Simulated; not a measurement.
## ZnCdSe2 under changes of volume

One of the cells (26.764 Å³/atom); the others are scaled copies at fixed shape and fractional positions:

```
Cd Se Zn
1.0
     4.22497    0.00000    0.00000
    -2.11248    3.65893    0.00000
     0.00000    0.00000    6.92533
Cd Se Zn
1 2 1
Direct
  0.66667 0.33333 0.49714
  0.00000 0.00000 0.64220
  0.66667 0.33333 0.10854
  0.00000 0.00000 0.00013
```

The cell comes from a database or a generator and needn't be the stable form of this composition.

| Item | Value |
| --- | --- |
| Program | unnamed code |
| Functional | PBE |
| Potentials or basis | built-in PAW |
| Cutoff | 420 eV (not typed: the program's choice for these potentials) |
| k mesh | 7 × 7 × 4 |
| Occupations | fermi-dirac, width 0.05 eV |
| Spin | no spin polarisation |

```tsv
volume (Å³/atom)	energy over the lowest point (meV/atom)	pressure (GPa)	gap on the mesh (eV)	largest force (eV/Å)
25.159	13.64	3.2	0.83	0.190
25.694	?	?	?	?
26.229	0.77	0.8	0.71	0.121
26.764	0.00	-0.3	0.66	0.091
27.300	2.48	-1.2	0.60	0.063
27.835	7.86	-2.0	0.55	0.063
28.370	15.84	-2.7	0.49	0.071
```

Q: What does the run at 25.694 Å³/atom give?

A: Energy over the lowest point 5.17 meV/atom; pressure 1.9 GPa; gap on the mesh 0.77 eV; largest force 0.154 eV/Å.

Worked out: A Birch-Murnaghan fit of order 3 (a polynomial in V^(-2/3)) to the other rows has its minimum at 26.62 Å³/atom with B0 = V·E''(V) = 50 GPa and B' = 4.6 at fixed shape and positions, which overstates the stiffness. It gives 5.17 meV/atom at 25.694 Å³/atom, against the run's 5.17, and -dE/dV = 1.9 GPa, against 1.9. A straight line through the other rows of the gap, of slope -2.8 eV per unit of ln V (its deformation potential), gives 0.77 eV, against the run's 0.77.

Energies are extrapolated to zero smearing.

Caveats: odd divisions of the mesh miss points on the zone boundary, where band edges often lie, so the gap on the mesh can be too wide.

Spin-orbit coupling on Cd, Se is left out.

Cost: 7 timed runs behind this (PBE single point; inputs of 4 atoms) took 3.9 to 6.4 s of wall time each (median 4.4 s), on 2 threads of Intel Xeon at 2.6 GHz (Ice Lake). Launch command: `dft run input.yaml --threads 2 --pin off --max-ram 5120MiB --backend cpu --events-out ev --progress --plain --runs-dir out`. The hosts were shared, so the times are rough. The program was a development build.
